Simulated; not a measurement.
Input for the program (plane-wave DFT, PAW):

```yaml
crystal:
  lattice:
    - [6.636077, 0.113117, -0.012467]
    - [0.113117, 6.603146, -0.054315]
    - [-0.012467, -0.054315, 6.482592]
  atoms:
    - { symbol: Hf, position: [0.4293347581, 0.4155585957, 0.0681963039] }
    - { symbol: Hf, position: [0.3578543905, 0.9713881172, 0.9231173942] }
    - { symbol: Hf, position: [0.8041031541, 0.5842658994, 0.0640061864] }
    - { symbol: Hf, position: [0.593814932, 0.2228337939, 0.4862592065] }
    - { symbol: Al, position: [0.9473414449, 0.0510656951, 0.1722155882] }
    - { symbol: Al, position: [0.1692598666, 0.7903190029, 0.3636972683] }
    - { symbol: Al, position: [0.9791691771, 0.6502869472, 0.6615000094] }
    - { symbol: Al, position: [0.1086941496, 0.2807919041, 0.8958205047] }
    - { symbol: Al, position: [0.2209056208, 0.3652336754, 0.4915796915] }
    - { symbol: Al, position: [0.5615739515, 0.6561196507, 0.708909158] }
    - { symbol: Al, position: [0.5404426449, 0.7367682208, 0.3649257701] }
    - { symbol: Al, position: [0.8358218199, 0.969334397, 0.7841633447] }
    - { symbol: C, position: [0.5393162034, 0.0857018057, 0.1523973702] }
    - { symbol: C, position: [0.9445450292, 0.308195444, 0.367732311] }
    - { symbol: C, position: [0.2011043925, 0.5982602758, 0.8681723309] }
    - { symbol: C, position: [0.7114143316, 0.4097291381, 0.8180300588] }
    - { symbol: C, position: [0.128169864, 0.5637341754, 0.0577416968] }
    - { symbol: C, position: [0.9688352647, 0.1510126258, 0.4911988765] }
    - { symbol: C, position: [0.5836142087, 0.9181838651, 0.640961026] }
    - { symbol: C, position: [0.8295191357, 0.2347916454, 0.9080173959] }
    - { symbol: C, position: [0.6674192778, 0.9078944111, 0.0918666209] }
    - { symbol: C, position: [0.1843394321, 0.0648377406, 0.5059368187] }
basis:
  ecutwfc: 420
kpoints:
  mp_grid: { grid: [4, 4, 4] }
hamiltonian:
  xc: pbe
scf:
  occupations: { method: fermi_dirac, width: 0.2602 }
output:
  forces: true
  stress: true
  eigenvalues: true
  populations: true
```

Command:
```bash
dft run input.yaml --threads 2 --pin off --max-ram 5120MiB --backend cpu --events-out ev --progress --plain --runs-dir out
```

These are results of DFT PBE, scalar-relativistic, plane waves, PAW, not measurements.

Part of what the program printed, abridged (final results; tables in files aren't shown):

```
SCF 1 converged in 9 iterations: F = -69680.596254 eV  dr2 = 8.02e-8
SCF converged after 9 iterations
Free energy (F): -69680.596254 eV
Harris-Foulkes:  -69680.596254 eV  (|F-HF|=2.86e-8)
Internal energy: -69678.762223 eV  (E = F + TS)
E sigma→0 (E₀):  -69679.679239 eV
Entropy (-TS):   -1.834031 eV (-83.365 meV/atom)
Fermi energy:    12.281419 eV
--- Per-component energies (eV) ---
  E_band       = -306.902818
  E_kinetic    = 2784.951006
  E_local      = -31828.007901  (includes V_loc(G=0)·N_el)
  E_nonlocal   = -4615.391595
  E_hartree    = 14826.280221
  E_xc         = -2003.708955
  E_vxc        = -1898.670436  (∫ρ·V_xc dr)
  E_paw        = -32440.642446  (= ΣΔE_a)
  E_vpaw       = 5597.659462  (= ΣTr[D̂ρ^β])
  E_aug_tail   = 0.000044  (compensation charges beyond the density's cutoff)
  E_ewald      = -16402.242598
  E_smearing   = -1.834031  (= −TS)
--- Forces (eV/Å), atoms counted from 1 ---
  atom   1  Hf     0.36179683    -1.17482568     0.64051872
  atom   2  Hf    -0.62834160    -2.99434022    -1.68044180
  atom   3  Hf     1.94742597     1.74481176     3.68777417
  atom   4  Hf     1.78102669    -0.67421268     0.86533628
  atom   5  Al    -0.80852141     0.29424323    -0.81482400
  atom   6  Al    -0.07190444    -0.34127429    -0.72784944
  atom   7  Al     0.53596445    -0.97356839    -0.61512126
  atom   8  Al     0.10305963     0.63018248    -0.79955281
  atom   9  Al    -0.53479643     1.32342482    -0.50605512
  atom  10  Al    -0.93559014    -4.13766256     2.43581675
  atom  11  Al     0.78213272     1.37421280    -1.93891697
  atom  12  Al    -0.15772577     0.26986116    -0.36286634
  atom  13  C      1.59807269     0.71264415     0.99740669
  atom  14  C     -2.45934748     2.87224660    -1.42322045
  atom  15  C      1.26258765     1.01842307    -2.36587596
  atom  16  C     -0.96053811    -1.70690845    -1.73095899
  atom  17  C      0.20919426    -0.04410429     2.17956670
  atom  18  C      1.16648937    -2.32189881     1.05792468
  atom  19  C     -1.18885106     1.97901331    -1.84638482
  atom  20  C     -0.85027399     2.91603650    -0.69503587
  atom  21  C     -0.44565340     0.04481430     1.83975932
  atom  22  C     -0.70638741    -0.81123817     1.80305211
--- Stress (GPa, compression-positive) ---
       14.351786      -1.598718       2.319282
       -1.598720       6.045169      -0.869072
        2.319278      -0.869071       9.642647
  P = ⅓ Tr σ = 10.0132 GPa (100.132 kbar)
--- Band table (eV; the first three rows and the last of 36) ---
  k-point 0: bands = ["-50.1078", "-49.7346", "-49.6131", "-49.5001", "-18.8847", "-18.8101", "-18.7833", "-18.7118", "-18.5828", "-18.5386", "-18.4901", "-18.4353", "-18.3905", "-18.2522", "-18.1868", "-18.0159", "-4.7158", "-3.4179", "-2.5237", "-1.7955", "-0.1249", "-0.1072", "-0.0946", "-0.0771", "-0.0711", "-0.0623", "-0.0545", "0.2023", "0.2585", "0.2742", "0.2874", "0.3146", "0.3265", "0.3456", "0.3758", "0.3992", "0.4138", "0.4339", "0.4359", "0.4439", "0.4502", "0.4709", "0.5016", "0.5061", "0.5300", "0.5345", "0.5499", "0.5598", "0.5669", "0.6938", "2.1097", "3.6628", "3.7110", "4.0463", "4.4436", "4.8914", "5.1478", "5.3638", "5.6635", "6.1959", "6.5132", "6.6153", "7.1595", "7.24 ...
  k-point 1: bands = ["-50.1078", "-49.7346", "-49.6131", "-49.5001", "-18.8849", "-18.8110", "-18.7814", "-18.7125", "-18.5813", "-18.5390", "-18.4889", "-18.4374", "-18.3903", "-18.2530", "-18.1866", "-18.0159", "-4.6994", "-3.4257", "-2.5128", "-1.8202", "-0.1246", "-0.1080", "-0.0973", "-0.0773", "-0.0714", "-0.0621", "-0.0557", "0.1960", "0.2595", "0.2716", "0.2883", "0.3145", "0.3266", "0.3432", "0.3691", "0.3982", "0.4134", "0.4354", "0.4368", "0.4432", "0.4514", "0.4722", "0.5017", "0.5064", "0.5307", "0.5347", "0.5500", "0.5595", "0.5678", "0.6516", "2.1360", "3.5282", "3.6983", "4.0896", "4.5913", "4.9806", "5.2361", "5.5088", "5.7195", "6.1509", "6.4146", "6.6894", "6.8542", "7.25 ...
  k-point 2: bands = ["-50.1078", "-49.7346", "-49.6131", "-49.5001", "-18.8852", "-18.8118", "-18.7796", "-18.7132", "-18.5798", "-18.5395", "-18.4876", "-18.4397", "-18.3901", "-18.2538", "-18.1864", "-18.0159", "-4.6826", "-3.4340", "-2.5013", "-1.8456", "-0.1243", "-0.1094", "-0.0999", "-0.0774", "-0.0716", "-0.0618", "-0.0569", "0.1916", "0.2611", "0.2688", "0.2893", "0.3144", "0.3279", "0.3398", "0.3654", "0.3978", "0.4134", "0.4350", "0.4388", "0.4433", "0.4519", "0.4740", "0.5018", "0.5070", "0.5325", "0.5349", "0.5502", "0.5591", "0.5687", "0.6050", "2.1619", "3.3535", "3.7248", "4.3748", "4.5145", "5.0075", "5.3254", "5.6518", "5.6995", "6.1620", "6.3587", "6.6625", "7.0102", "7.23 ...
  k-point 35: bands = ["-50.1078", "-49.7345", "-49.6130", "-49.5002", "-18.8854", "-18.8007", "-18.7781", "-18.7126", "-18.5791", "-18.5323", "-18.4868", "-18.4188", "-18.4044", "-18.2570", "-18.2017", "-18.0299", "-4.6492", "-3.3118", "-2.4234", "-2.0142", "-0.1181", "-0.1112", "-0.1003", "-0.0753", "-0.0698", "-0.0604", "-0.0566", "0.1892", "0.2544", "0.2648", "0.2849", "0.3038", "0.3156", "0.3350", "0.3493", "0.3861", "0.4135", "0.4167", "0.4360", "0.4418", "0.4485", "0.4715", "0.4723", "0.5038", "0.5091", "0.5324", "0.5378", "0.5460", "0.5586", "0.5695", "2.1408", "2.9688", "3.5996", "4.1907", "4.7983", "5.2567", "5.4953", "5.7087", "5.8318", "6.4231", "6.6355", "6.8781", "7.0137", "7.3 ...
--- Löwdin populations: 22 sites ---
  site symbol q [e]
     0     Hf     25.4770
     1     Hf     25.2790
     2     Hf     25.3807
     3     Hf     25.2130
     4     Al      2.3891
     5     Al      2.8230
     6     Al      2.7396
     7     Al      2.5667
     8     Al      2.5921
     9     Al      2.4819
    10     Al      2.7538
    11     Al      2.3978
    12      C      4.4332
    13      C      4.5139
    14      C      4.4694
    15      C      4.4815
    16      C      4.4127
    17      C      4.2174
    18      C      4.9235
    19      C      4.6667
    20      C      4.4949
    21      C      4.5415
  spilling = 0.004473 (of n_electrons = 168.000000)
```

The calculation finished and met its thresholds.

It took 82 s on 2 threads of Arm Neoverse V2 (shared host), peak memory 1.1 GiB.

Spin–orbit coupling is left out, which can shift energies with elements as heavy as these.